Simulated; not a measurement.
Calculated with an electronic-structure code: K₂OsCl₆, settings compared

Input:

```yaml
crystal:
  lattice:
    - [0.0, 4.933633, 4.933633]
    - [4.933633, 0.0, 4.933633]
    - [4.933633, 4.933633, 0.0]
  atoms:
    - { symbol: K, position: [0.25, 0.25, 0.25] }
    - { symbol: K, position: [0.75, 0.75, 0.75] }
    - { symbol: Os, position: [0.0, 0.0, 0.0] }
    - { symbol: Cl, position: [0.757, 0.243, 0.243] }
    - { symbol: Cl, position: [0.243, 0.757, 0.243] }
    - { symbol: Cl, position: [0.243, 0.757, 0.757] }
    - { symbol: Cl, position: [0.757, 0.243, 0.757] }
    - { symbol: Cl, position: [0.243, 0.243, 0.757] }
    - { symbol: Cl, position: [0.757, 0.757, 0.243] }
  symmetry: { tolerance: 0.0003 }
kpoints:
  mp_grid: { grid: [3, 3, 3], shift: [0, 0, 0] }
magnetization:
  spin_polarized: false
scf:
  occupations: { method: fermi_dirac }
hamiltonian:
  pseudopotentials: { kind: paw }
  xc: pbe
basis:
  ecutwfc: 420
output:
  forces: true
  stress: true
  eigenvalues: true
  write_density: true
  write_potential: true
  elf: true
  volumetric_format: npy
```

Run with:

```bash
dft run input.yaml --threads 1 --pin off --max-ram 2560MiB --backend cpu --events-out ev --progress --plain --runs-dir out
```

Origin of the cell: a database entry, scaled a little.

The smearing width isn't typed, so it takes its default of 0.1 eV.

Output of this run (shortened):

```
Pseudopotentials: kind: paw
Pseudopotential: K, paw, valence charge 9, recommended cutoff 420 eV (normal), K.paw
Pseudopotential: Os, paw, valence charge 16, recommended cutoff 420 eV (normal), Os.paw
Pseudopotential: Cl, paw, valence charge 7, recommended cutoff 420 eV (normal), Cl.paw
Functional definition: PBE
  exchange = pbe_x(kappa = kappa, mu = beta*pi^2/3)
  correlation = pbe_c(beta = beta)
Crystal: 9 atoms, lattice volume = 240.177 Å³
Basis set: ecut = 420 eV, 4645 PW (Γ), exchange–correlation on 96×96×96 points (8 copies of the dense FFT grid, shifted against one another)
Bands: 47, of which v1, the nominal top of the filled ones, is band 38 counted from 1 (37 counted from 0)
Symmetry: 48 space group operations
Space group: Fm-3m (ITA 225), of the structure as read, at distance tolerance 1.9e-3 Å
[… 7 lines left out …]
Initial density: superposition of atomic densities (neutral atoms: chi_scale 0, normalization atom), corrected by the library's trained network
Functional: x = pbe(κ = 0.804, μ = 0.219515), c = pbe(β = 0.066725)
SCF iter   1: F=—  HF=-20947.368891 eV  Δρ=1.21e-3  dr2=3.88e-3  defer=3
SCF iter   2: F=—  HF=-20947.372532 eV  Δρ=6.36e-4  dr2=2.38e-3  defer=3
SCF iter   3: F=—  HF=-20947.372327 eV  Δρ=5.38e-4  dr2=1.46e-3  defer=3
SCF iter   4: F=—  HF=-20947.372238 eV  Δρ=4.43e-4  dr2=1.05e-3  defer=3
SCF iter   5: F=—  HF=-20947.372100 eV  Δρ=1.98e-4  dr2=7.68e-5  defer=3
SCF iter   6: F=—  HF=-20947.371901 eV  Δρ=5.47e-5  dr2=2.02e-5  defer=3
SCF iter   7: F=—  HF=-20947.371898 eV  Δρ=1.09e-5  dr2=5.56e-7  defer=3
SCF iter   8: F=-20947.371898 eV  HF=-20947.371898 eV  Δρ=1.50e-6  dr2=4.56e-9
SCF 1 converged in 8 iterations: F = -20947.371898 eV  dr2 = 4.56e-9
SCF converged after 8 iterations
Free energy (F): -20947.371898 eV
Harris-Foulkes:  -20947.371898 eV  (|F-HF|=9.28e-10)
Internal energy: -20947.083993 eV  (E = F + TS)
E sigma→0 (E₀):  -20947.227946 eV
Entropy (-TS):   -0.287905 eV (-31.989 meV/atom)
Fermi energy:    3.947807 eV
--- Per-component energies (eV) ---
  E_band       = -705.637292
  E_kinetic    = 2031.111539
  E_local      = -5136.547903  (includes V_loc(G=0)·N_el)
  E_nonlocal   = 193.128609
  E_hartree    = 1897.070886
  E_xc         = -1175.950250
  E_vxc        = -1340.627263  (∫ρ·V_xc dr)
  E_paw        = -14529.956039  (= ΣΔE_a)
  E_vpaw       = -246.846078  (= ΣTr[D̂ρ^β])
  E_aug_tail   = 0.000473  (compensation charges beyond the density's cutoff)
  E_ewald      = -4225.941308
  E_smearing   = -0.287905  (= −TS)
  Σ components = -20947.371898   (vs F -20947.371898, Δ=0.00e0)
--- Forces (eV/Å), atoms counted from 1 ---
  atom   1  K      0.000000     0.000000     0.000000
  atom   2  K      0.000000    -0.000000    -0.000000
  atom   3  Os    -0.000000     0.000000    -0.000000
  atom   4  Cl    -0.753015     0.000000     0.000000
  atom   5  Cl     0.000000    -0.753015    -0.000000
  atom   6  Cl     0.753015    -0.000000    -0.000000
  atom   7  Cl    -0.000000     0.753015     0.000000
  atom   8  Cl    -0.000000    -0.000000    -0.753015
  atom   9  Cl    -0.000000     0.000000     0.753015
  max |Σ_I F_I| component: 2.24e-16 eV/Å
--- Stress (GPa, compression-positive) ---
       -1.736424      -0.000000      -0.000000
       -0.000000      -1.736424       0.000000
       -0.000000       0.000000      -1.736424
  P = ⅓ Tr σ = -1.7364 GPa (-17.364 kbar)
```

The same input was run again with these changes:

1. `hamiltonian.pseudopotentials` { kind: paw } → { kind: paw, source: jth }; `scf.mixing.algorithm` default → msr1; `scf.mixing.beta` default → 0.3; `scf.mixing.ndim` default → 8
2. `basis.ecutwfc` 420 → "200 eV"
3. `hamiltonian.hubbard` default → { sites: [{ species: Os, l: d, u_eff: 5.0 }], double_counting: fll }
4. `hamiltonian.dispersion` default → d3bjatm; `scf.lower_state_search` default → standard

| run | end | SCF iterations | P (GPa) | max force component (eV/Å) | moment (μB) | ΔE(σ→0) (meV/atom) |
| --- | --- | --- | --- | --- | --- | --- |
| base | converged | 8 | -1.74 | 0.753 | – | 0 |
| 1 | converged | 11 | -1.57 | 0.710 | – | – |
| 2 | converged | 9 | -1.98 | 1.007 | – | 1262.72 |
| 3 | converged | 11 | -1.55 | 0.605 | – | – |
| 4 | converged | 8 | -2.88 | 0.747 | – | – |

Energies are compared only where functional, datasets, charge and starting cell are the same.

Not properties of the system: run 2 (too coarse or loose: `basis.ecutwfc` = "200 eV").

Caveats of the base run: no moments, though an odd count or open d shells may carry them; no spin-orbit coupling, though heavy elements are present; the k mesh is coarse if the cell is a metal.

Run 1: the cutoff lies below the datasets' advice.
Run 2: the cutoff lies below the datasets' advice.

Time of the base run: 4.7 s on 1 thread of Intel(R) Xeon(R) Platinum 8488C (Sapphire Rapids), on a shared host, peak memory 0.49 GiB, from the program's own first density.
